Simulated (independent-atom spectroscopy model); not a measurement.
V₂CoO₆: electron backscattering and penetration

Material: V₂CoO₆, density 4.262 g/cm³ (from a cell in the Crystallography Open Database). Simulated by single-scattering Monte Carlo in a thick homogeneous target (6000 tracks per energy, so values carry statistical noise): Dirac partial-wave elastic cross sections of free atoms and continuous slowing down by the Joy-Luo formula, without straggling or secondary electrons. Tracks are followed down to 3 % of the beam energy or 100 eV, whichever is larger.

Input settings:

```yaml
task: "sem"
elements: ["V", "Co", "O"]
counts: [2, 1, 6]
density: 4.262   # g/cm^3
beam_energy: [3, 10, 50]   # keV
tilt: 60   # deg
```

Beam tilt 60° from the normal.

```csv
beam (keV),backscatter coefficient,mean exit energy / beam energy,depth holding 99 % of tracks (nm),median deposition depth (nm),radius holding 90 % of exits (nm)
3,0.40,0.71,81,20,55
10,0.41,0.73,570,160,400
50,0.42,0.74,9000,2500,6400
```

Run: 1.5 s of CPU time on 1 thread of Intel(R) Xeon(R) Processor @ 2.60GHz (shared host), peak memory 0.87 GiB.
